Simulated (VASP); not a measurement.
Here is a VASP 6.6.1 calculation.

Contents of INCAR:

```
SYSTEM = In2Au
PREC     = Accurate       ! precision mode
ENCUT    = 520            ! plane-wave cutoff, eV
EDIFF    = 1E-6           ! SCF threshold, eV
ISMEAR   = 0              ! smearing method
SIGMA    = 0.011          ! smearing width, eV
LREAL    = .False.        ! projectors in reciprocal space
LASPH    = .True.         ! aspherical terms in the spheres
NELM     = 100            ! most SCF steps
ALGO     = Normal         ! electronic algorithm
ISIF     = 2              ! what is computed and relaxed
LWAVE    = .False.        ! write WAVECAR
LCHARG   = .False.        ! write CHGCAR
GGA      = PE             ! functional
```

KPOINTS

```
Automatic mesh
0
Gamma
  7 7 7
  0 0 0
```

The input POSCAR:

```
In2Au
1.0
    0.0000000000      3.2510000000      3.2510000000
    3.2510000000      0.0000000000      3.2510000000
    3.2510000000      3.2510000000      0.0000000000
Au In
1 2
Direct
    0.0000000000      0.0000000000      0.0000000000
    0.7500000000      0.7500000000      0.7500000000
    0.2500000000      0.2500000000      0.2500000000
```

Potentials or basis: VASP PAW PBE potentials, release 64 (Au, In_d).

The run is started by

```bash
$ cat potpaw_PBE.64/Au/POTCAR potpaw_PBE.64/In_d/POTCAR > POTCAR
$ mpirun -np 1 vasp_std > vasp.out
```

**Question.** What does it give for the pressure?

**Answer.** 5.6 GPa.

**Question.** What does it give for the band gap on the k mesh?

**Answer.** None (metal or under the smearing width).

The run has no spin-orbit coupling, so splittings on Au are missing.

The PBE single point behind this (3 atoms in its input) took 17 s of wall time on one MPI rank of Intel Xeon 6975P-C (Granite Rapids). The host was shared with other jobs, which can slow a run.
